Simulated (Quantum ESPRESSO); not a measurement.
A calculation with Quantum ESPRESSO 7.5 of ErSb (native input, structure typed inline):

pw.in

```
&CONTROL
  calculation = 'scf'
  prefix = 'pwscf'
  outdir = './tmp'
  pseudo_dir = './pseudo'
  tprnfor = .true.
  tstress = .true.
  disk_io = 'low'
/
&SYSTEM
  ibrav = 0
  nat = 2
  ntyp = 2
  ecutwfc = 55
  ecutrho = 440
  nbnd = 30
  input_dft = 'pbesol'
  occupations = 'smearing'
  smearing = 'fd'
  degauss = 0.00367493
  nspin = 2
  starting_magnetization(1) = 0.1364
  starting_magnetization(2) = 0
/
&ELECTRONS
  conv_thr = 4d-10
  electron_maxstep = 120
  mixing_beta = 0.3
/
ATOMIC_SPECIES
Er   167.2590 Er.paw.z_22.atompaw.wentzcovitch.v1.2.upf
Sb   121.7600 sb_pbe_v1.4.uspp.F.UPF
CELL_PARAMETERS angstrom
   0.0000000000    3.0530000000    3.0530000000
   3.0530000000    0.0000000000    3.0530000000
   3.0530000000    3.0530000000    0.0000000000
ATOMIC_POSITIONS crystal
Er     0.0000000000    0.0000000000    0.0000000000
Sb     0.5000000000    0.5000000000    0.5000000000
K_POINTS automatic
8 8 8 0 0 0
```

pp_density.in

```
&INPUTPP
  prefix = 'pwscf'
  outdir = './tmp'
  filplot = 'density.dat'
  plot_num = 0
/
&PLOT
  nfile = 1
  filepp(1) = 'density.dat'
  iflag = 3
  output_format = 6
  fileout = 'density.cube'
/
```

The input pp_potential.in:

```
&INPUTPP
  prefix = 'pwscf'
  outdir = './tmp'
  filplot = 'potential.dat'
  plot_num = 11
/
&PLOT
  nfile = 1
  filepp(1) = 'potential.dat'
  iflag = 3
  output_format = 6
  fileout = 'potential.cube'
/
```

pp_spin.in

```
&INPUTPP
  prefix = 'pwscf'
  outdir = './tmp'
  filplot = 'spin.dat'
  plot_num = 6
/
&PLOT
  nfile = 1
  filepp(1) = 'spin.dat'
  iflag = 3
  output_format = 6
  fileout = 'spin.cube'
/
```

Potentials or basis: SSSP 1.3 efficiency PBE.

Launch:

```console
$ OMP_NUM_THREADS=1 mpirun -n 2 pw.x -nk 2 -in pw.in > pw.out
$ OMP_NUM_THREADS=1 mpirun -n 1 pp.x -in pp_density.in > pp_density.out
$ OMP_NUM_THREADS=1 mpirun -n 1 pp.x -in pp_potential.in > pp_potential.out
$ OMP_NUM_THREADS=1 mpirun -n 1 pp.x -in pp_spin.in > pp_spin.out
```

Task: Write the same calculation in another form: ASE script, structure from a CIF.

Result: As run:

The input run.py:

```python
import numpy as np
from ase.calculators.espresso import Espresso, EspressoProfile
import spglib
from ase import Atoms
from ase.io import read

atoms = read('ErSb.cif')
cell, pos, num = spglib.standardize_cell((atoms.cell[:], atoms.get_scaled_positions(), atoms.numbers), to_primitive=True, symprec=1e-4)
atoms = Atoms(numbers=num, cell=cell, scaled_positions=pos, pbc=True)
start = {'Er': 3.0, 'Sb': 0.0}
atoms.set_initial_magnetic_moments([start[e] for e in atoms.get_chemical_symbols()])

input_data = {
    'control': {'calculation': 'scf', 'prefix': 'pwscf', 'outdir': './tmp', 'tprnfor': True, 'tstress': True, 'disk_io': 'nowf'},
    'system': {'ecutwfc': 55.0, 'ecutrho': 440.0, 'nbnd': 30, 'input_dft': 'pbesol', 'occupations': 'smearing', 'smearing': 'fd', 'degauss': 0.00367493, 'nspin': 2},
    'electrons': {'conv_thr': 4e-10, 'electron_maxstep': 120, 'mixing_beta': 0.3},
}
pseudopotentials = {'Sb': 'sb_pbe_v1.4.uspp.F.UPF', 'Er': 'Er.paw.z_22.atompaw.wentzcovitch.v1.2.upf'}
profile = EspressoProfile(command='mpirun -n 2 pw.x -nk 2', pseudo_dir='pseudo')
dft = Espresso(profile=profile, input_data=input_data, pseudopotentials=pseudopotentials, kpts=(8, 8, 8), koffset=(0, 0, 0))
atoms.calc = dft

print(f'energy {atoms.get_potential_energy():.8f} eV')
print('forces (eV/A)')
print(np.round(atoms.get_forces(), 6))
print('stress (eV/A^3, Voigt)')
print(np.round(atoms.get_stress(), 8))
print(f'Fermi level {dft.get_fermi_level():.4f} eV')
```

Contents of ErSb.cif:

```cif
data_ErSb
_cell_length_a 6.10600000
_cell_length_b 6.10600000
_cell_length_c 6.10600000
_cell_angle_alpha 90.00000000
_cell_angle_beta 90.00000000
_cell_angle_gamma 90.00000000
_space_group_name_H-M_alt 'Fm-3m'
_space_group_name_Hall '-F 4 2 3'
_space_group_IT_number 225
loop_
_space_group_symop_operation_xyz
'x,y,z'
'-x,-y,-z'
'-y,x,z'
'y,-x,-z'
'-x,-y,z'
'x,y,-z'
'y,-x,z'
'-y,x,-z'
'x,-y,-z'
'-x,y,z'
'-y,-x,-z'
'y,x,z'
'-x,y,-z'
'x,-y,z'
'y,x,-z'
'-y,-x,z'
'z,x,y'
'-z,-x,-y'
'z,-y,x'
'-z,y,-x'
'z,-x,-y'
'-z,x,y'
'z,y,-x'
'-z,-y,x'
'-z,x,-y'
'z,-x,y'
'-z,-y,-x'
'z,y,x'
'-z,-x,y'
'z,x,-y'
'-z,y,x'
'z,-y,-x'
'y,z,x'
'-y,-z,-x'
'x,z,-y'
'-x,-z,y'
'-y,z,-x'
'y,-z,x'
'-x,z,y'
'x,-z,-y'
'-y,-z,x'
'y,z,-x'
'-x,-z,-y'
'x,z,y'
'y,-z,-x'
'-y,z,x'
'x,-z,y'
'-x,z,-y'
'x,y+1/2,z+1/2'
'-x,-y+1/2,-z+1/2'
'-y,x+1/2,z+1/2'
'y,-x+1/2,-z+1/2'
'-x,-y+1/2,z+1/2'
'x,y+1/2,-z+1/2'
'y,-x+1/2,z+1/2'
'-y,x+1/2,-z+1/2'
'x,-y+1/2,-z+1/2'
'-x,y+1/2,z+1/2'
'-y,-x+1/2,-z+1/2'
[... 41 lines left out ...]
'-x+1/2,-y,z+1/2'
'x+1/2,y,-z+1/2'
'y+1/2,-x,z+1/2'
'-y+1/2,x,-z+1/2'
'x+1/2,-y,-z+1/2'
'-x+1/2,y,z+1/2'
'-y+1/2,-x,-z+1/2'
'y+1/2,x,z+1/2'
'-x+1/2,y,-z+1/2'
'x+1/2,-y,z+1/2'
'y+1/2,x,-z+1/2'
'-y+1/2,-x,z+1/2'
'z+1/2,x,y+1/2'
'-z+1/2,-x,-y+1/2'
'z+1/2,-y,x+1/2'
'-z+1/2,y,-x+1/2'
'z+1/2,-x,-y+1/2'
'-z+1/2,x,y+1/2'
'z+1/2,y,-x+1/2'
'-z+1/2,-y,x+1/2'
'-z+1/2,x,-y+1/2'
'z+1/2,-x,y+1/2'
'-z+1/2,-y,-x+1/2'
'z+1/2,y,x+1/2'
'-z+1/2,-x,y+1/2'
'z+1/2,x,-y+1/2'
'-z+1/2,y,x+1/2'
'z+1/2,-y,-x+1/2'
'y+1/2,z,x+1/2'
'-y+1/2,-z,-x+1/2'
'x+1/2,z,-y+1/2'
'-x+1/2,-z,y+1/2'
'-y+1/2,z,-x+1/2'
'y+1/2,-z,x+1/2'
'-x+1/2,z,y+1/2'
'x+1/2,-z,-y+1/2'
'-y+1/2,-z,x+1/2'
'y+1/2,z,-x+1/2'
'-x+1/2,-z,-y+1/2'
'x+1/2,z,y+1/2'
'y+1/2,-z,-x+1/2'
'-y+1/2,z,x+1/2'
'x+1/2,-z,y+1/2'
'-x+1/2,z,-y+1/2'
'x+1/2,y+1/2,z'
'-x+1/2,-y+1/2,-z'
'-y+1/2,x+1/2,z'
'y+1/2,-x+1/2,-z'
'-x+1/2,-y+1/2,z'
'x+1/2,y+1/2,-z'
'y+1/2,-x+1/2,z'
'-y+1/2,x+1/2,-z'
'x+1/2,-y+1/2,-z'
'-x+1/2,y+1/2,z'
'-y+1/2,-x+1/2,-z'
'y+1/2,x+1/2,z'
'-x+1/2,y+1/2,-z'
'x+1/2,-y+1/2,z'
'y+1/2,x+1/2,-z'
'-y+1/2,-x+1/2,z'
'z+1/2,x+1/2,y'
'-z+1/2,-x+1/2,-y'
'z+1/2,-y+1/2,x'
'-z+1/2,y+1/2,-x'
'z+1/2,-x+1/2,-y'
'-z+1/2,x+1/2,y'
'z+1/2,y+1/2,-x'
'-z+1/2,-y+1/2,x'
'-z+1/2,x+1/2,-y'
'z+1/2,-x+1/2,y'
'-z+1/2,-y+1/2,-x'
'z+1/2,y+1/2,x'
'-z+1/2,-x+1/2,y'
'z+1/2,x+1/2,-y'
'-z+1/2,y+1/2,x'
'z+1/2,-y+1/2,-x'
'y+1/2,z+1/2,x'
'-y+1/2,-z+1/2,-x'
'x+1/2,z+1/2,-y'
'-x+1/2,-z+1/2,y'
'-y+1/2,z+1/2,-x'
'y+1/2,-z+1/2,x'
'-x+1/2,z+1/2,y'
'x+1/2,-z+1/2,-y'
'-y+1/2,-z+1/2,x'
'y+1/2,z+1/2,-x'
'-x+1/2,-z+1/2,-y'
'x+1/2,z+1/2,y'
'y+1/2,-z+1/2,-x'
'-y+1/2,z+1/2,x'
'x+1/2,-z+1/2,y'
'-x+1/2,z+1/2,-y'
loop_
_atom_site_label
_atom_site_type_symbol
_atom_site_symmetry_multiplicity
_atom_site_Wyckoff_symbol
_atom_site_fract_x
_atom_site_fract_y
_atom_site_fract_z
_atom_site_occupancy
Er1 Er 4 a 0.0000000000 0.0000000000 0.0000000000 1
Sb1 Sb 4 b 0.5000000000 0.0000000000 0.0000000000 1
```

Potentials or basis: SSSP 1.3 efficiency PBE.

The run is started by

```sh
$ OMP_NUM_THREADS=1 python run.py
```

Both were run:

|  | native input, structure typed inline | ASE script, structure from a CIF |
| --- | --- | --- |
| Pressure | 0.2 GPa | 0.1 GPa |
| Band gap on the k mesh | none (metal or under the smearing width) | none (metal or under the smearing width) |
| Net moment | -0.01 μB per cell | 0.00 μB per cell |
| Absolute moment | 0.28 μB per cell | 0.23 μB per cell |
| Valence electrons inside the program's atomic spheres | Er 19.96; Sb 13.25 | Er 19.96; Sb 13.25 |

The two forms don't agree: their energies differ by 45 meV/atom, so a default or the state reached differs between them.

Caveat: the potentials were made for another functional, which shifts forces and pressure; the magnetic or orbital state may not be the lowest; spin-orbit coupling is left out, which moves the levels of the heavy elements; without U or exact exchange the f levels are misplaced, which can close gaps and shift moments and volumes.

Run times: of two timed runs behind this (PBEsol single point; inputs of 2 atoms), the shorter took 6.1 min of wall time and the longer 7.2 min, on 2 MPI ranks of Arm Neoverse V2. The hosts were shared, so the times are rough.
